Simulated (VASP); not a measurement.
Write an ASE script for VASP 6.6.1 that does the following.

* Task: band structure
* Functional: PW91
* Dispersion: D4
* Potentials or basis: VASP PAW PBE potentials, release 64 (Se, Ti_pv)
* Cutoff: 520 eV
* k mesh: 9 × 9 × 5
* Occupations: gaussian, width 0.05 eV
* Spin: no spin polarisation
* Further INCAR settings: ALGO = Fast; EDIFF = 1.00e-06; NBANDS = 24; ISYM = 0

The structure of TiSe lies in TiSe.cif:

```cif
data_TiSe
_cell_length_a 3.41053265
_cell_length_b 3.41053265
_cell_length_c 5.96052630
_cell_angle_alpha 90.00000000
_cell_angle_beta 90.00000000
_cell_angle_gamma 120.00000000
_space_group_name_H-M_alt 'P6_3/mmc'
_space_group_name_Hall '-P 6c 2c'
_space_group_IT_number 194
loop_
_space_group_symop_operation_xyz
'x,y,z'
'-x,-y,-z'
'x-y,x,z+1/2'
'-x+y,-x,-z+1/2'
'-y,x-y,z'
'y,-x+y,-z'
'-x,-y,z+1/2'
'x,y,-z+1/2'
'-x+y,-x,z'
'x-y,x,-z'
'y,-x+y,z+1/2'
'-y,x-y,-z+1/2'
'-y,-x,-z+1/2'
'y,x,z+1/2'
'-x,-x+y,-z'
'x,x-y,z'
'-x+y,y,-z+1/2'
'x-y,-y,z+1/2'
'y,x,-z'
'-y,-x,z'
'x,x-y,-z+1/2'
'-x,-x+y,z+1/2'
'x-y,-y,-z'
'-x+y,y,z'
loop_
_atom_site_label
_atom_site_type_symbol
_atom_site_symmetry_multiplicity
_atom_site_Wyckoff_symbol
_atom_site_fract_x
_atom_site_fract_y
_atom_site_fract_z
_atom_site_occupancy
Se1 Se 2 c 0.6666666667 0.3333333333 0.7500000000 1
Ti1 Ti 2 a 0.0000000000 0.0000000000 0.5000000000 1
```

The cell isn't the ideal one: volume scaled by 0.88.

These files were run (other wordings do the same):

run.py

```python
from ase.calculators.vasp import Vasp
from ase.dft.bandgap import bandgap
from ase.io import read

atoms = read('TiSe.cif', primitive_cell=True, subtrans_included=False)
calc = Vasp(
    directory='calc',
    pp='PBE',
    setups='materialsproject',
    prec='Accurate',
    encut=520,
    ediff=1e-06,
    ismear=0,
    sigma=0.05,
    lreal=False,
    lasph=True,
    nelm=60,
    algo='Fast',
    isif=2,
    lwave=False,
    lcharg=True,
    lmaxmix=4,
    gga='91',
    ivdw=13,
    vdw_s6=1.0,
    vdw_s8=0.77283111,
    vdw_a1=0.39581542,
    vdw_a2=4.93405761,
    kpts=[9, 9, 5],
    gamma=True,
    nbands=24,
)
atoms.calc = calc

print('energy (eV):', atoms.get_potential_energy())
print('free energy (eV):', atoms.get_potential_energy(force_consistent=True))
efermi = calc.get_fermi_level()
print('Fermi level (eV):', efermi)
path = atoms.cell.bandpath(npoints=60, eps=1e-4)
print('path:', path.path)
calc.set(kpts=path.kpts, reciprocal=True, icharg=11, isym=0, lcharg=False)
calc.calculate(atoms)
print('gap on the path (eV):', bandgap(calc, efermi=efermi)[0])
print('direct gap on the path (eV):', bandgap(calc, efermi=efermi, direct=True)[0])
```

Potentials or basis: VASP PAW PBE potentials, release 64 (Se, Ti_pv).

Command:

```bash
$ python run.py
```

It gave:

The band gap along the path is none (metal or under the smearing width). The dispersion energy per atom is -0.341 eV.

Caveat: the log is that of the step along the path at fixed density, whose energy, stress, charges and moments have no meaning.

It took 2.6 min on 1 thread of Intel(R) Xeon(R) Platinum 8488C (Sapphire Rapids), on a shared host, peak memory 0.22 GiB.
